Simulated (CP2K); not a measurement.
Something may be wrong with this CP2K 2026.2 calculation of KI.

The input ki_scf.inp:

```
&GLOBAL
  PROJECT ki_scf
  RUN_TYPE ENERGY_FORCE
  PRINT_LEVEL LOW
&END GLOBAL
&FORCE_EVAL
  METHOD QS
  STRESS_TENSOR ANALYTICAL
  &DFT
    BASIS_SET_FILE_NAME BASIS_MOLOPT
    POTENTIAL_FILE_NAME GTH_POTENTIALS
    &MGRID
      CUTOFF 450
      REL_CUTOFF 10
      NGRIDS 4
    &END MGRID
    &QS
      METHOD GPW
      EPS_DEFAULT 1.0E-10
    &END QS
    &KPOINTS
      SCHEME MONKHORST-PACK 7 7 7
      GAMMA_CENTERED T
      SYMMETRY T
      SYMMETRY_BACKEND SPGLIB
    &END KPOINTS
    &SCF
      SCF_GUESS ATOMIC
      EPS_SCF 1.0E-6
      MAX_SCF 50
      ADDED_MOS 10
      CHOLESKY OFF
      EPS_EIGVAL 1.0E-7
      &DIAGONALIZATION ON
        ALGORITHM STANDARD
      &END DIAGONALIZATION
      &MIXING ON
        METHOD BROYDEN_MIXING
        ALPHA 0.4
        BETA 1.5
        NBUFFER 8
      &END MIXING
      &SMEAR ON
        METHOD FERMI_DIRAC
        ELECTRONIC_TEMPERATURE 580.23
      &END SMEAR
    &END SCF
    &XC
      &XC_FUNCTIONAL
        &GGA_X_PBE
        &END GGA_X_PBE
        &GGA_C_PBE
        &END GGA_C_PBE
      &END XC_FUNCTIONAL
    &END XC
    &PRINT
      &KPOINTS ON
      &END KPOINTS
      &MULLIKEN ON
      &END MULLIKEN
      &MO ON
        ENERGIES T
        OCCUPATION_NUMBERS T
        &EACH
          QS_SCF 0
        &END EACH
        ADD_LAST NUMERIC
      &END MO
    &END PRINT
  &END DFT
  &SUBSYS
    &CELL
      A 4.9960983178 0.0000000000 0.0000000000
      B 2.4980491589 4.3267480630 0.0000000000
      C 2.4980491589 1.4422493543 4.0792971945
      PERIODIC XYZ
    &END CELL
    &COORD
      SCALED
      I   0.5000000000 0.5000000000 0.5000000000
      K   0.0000000000 0.0000000000 0.0000000000
    &END COORD
    &KIND I
      BASIS_SET DZVP-MOLOPT-SR-GTH-q7
      POTENTIAL GTH-PBE-q7
    &END KIND
    &KIND K
      BASIS_SET DZVP-MOLOPT-SR-GTH-q9
      POTENTIAL GTH-PBE-q9
    &END KIND
    &PRINT
      &ATOMIC_COORDINATES ON
      &END ATOMIC_COORDINATES
      &CELL ON
      &END CELL
      &SYMMETRY ON
      &END SYMMETRY
    &END PRINT
  &END SUBSYS
  &PRINT
    &FORCES ON
    &END FORCES
    &STRESS_TENSOR ON
    &END STRESS_TENSOR
  &END PRINT
&END FORCE_EVAL
```

Potentials or basis: GTH_POTENTIALS I GTH-PBE-q7, K GTH-PBE-q9; DZVP-MOLOPT-SR-GTH basis.

The run is started by

```sh
$ OMP_NUM_THREADS=1 cp2k.psmp -i ki_scf.inp -o ki_scf.out
```

ki_scf.out:

```text

 CP2K| version string:                                       CP2K version 2026.2
 CP2K| Input file name                                                ki_scf.inp

 GLOBAL| Force Environment number                                              1
 GLOBAL| Basis set file name                                        BASIS_MOLOPT
 GLOBAL| Potential file name                                      GTH_POTENTIALS
 GLOBAL| MM Potential file name                                     MM_POTENTIAL
 GLOBAL| Coordinate file name                                      __STD_INPUT__
 GLOBAL| Method name                                                        CP2K
 GLOBAL| Project name                                                     ki_scf
 GLOBAL| Run type                                                   ENERGY_FORCE
 GLOBAL| FFT library                                                       FFTW3
 GLOBAL| Diagonalization library                                       ScaLAPACK
 GLOBAL| Cholesky decomposition library                                ScaLAPACK
 GLOBAL| DGEMM library                                                      BLAS
 GLOBAL| Direct generalized diagonalization requested                          F
[... 217 lines left out ...]

 !-----------------------------------------------------------------------------!

 ENERGY| Total FORCE_EVAL ( QS ) energy [hartree]            -39.857527248932762

 FORCES| Atomic forces [hartree/bohr]
 FORCES|   Atom     x               y               z               |f|
 FORCES|      1 -2.63073730E-15  2.68076955E-15  3.74128336E-15   5.30136825E-15
 FORCES|      2  8.75114570E-15 -9.23218516E-15 -2.54780380E-14   2.84771173E-14
 FORCES| Sum     6.12040841E-15 -6.55141561E-15 -2.17367546E-14
 FORCES| Total atomic force                                       2.35131228E-14

 STRESS| Analytical stress tensor [bar]
 STRESS|                        x                   y                   z
 STRESS|      x        5.84660515514E+04   2.26011262679E+04   1.59652834569E+04
 STRESS|      y        2.26011262679E+04   3.24244557707E+04   9.21100063433E+03
 STRESS|      z        1.59652834569E+04   9.21100063433E+03   2.57750510212E+04
 STRESS| 1/3 Trace                                             3.88885194478E+04
 STRESS| Determinant                                           2.91185444847E+13

[... 1 line left out ...]
 STRESS|                        1                   2                   3
[... 1 line left out ...]
 STRESS|      x          -0.358635591276     -0.452393338289      0.816529717856
 STRESS|      y          -0.036947002266      0.880911845585      0.471836030133
 STRESS|      z           0.932746177528     -0.139048868316      0.332640918298
```

**Question.** What happened, and what is wrong with the input?

**Answer.** Self-consistency was reached. The input holds a flaw that was put in on purpose: relative cutoff far too low (rel_cutoff_ry = 10). The program doesn't stop on it, so the numbers can't be trusted though the run ends normally.

Run time: the PBE single point behind this (2 atoms in its input) took 18 s on one thread of Arm Neoverse V1. The host was shared with other jobs, which can slow a run.
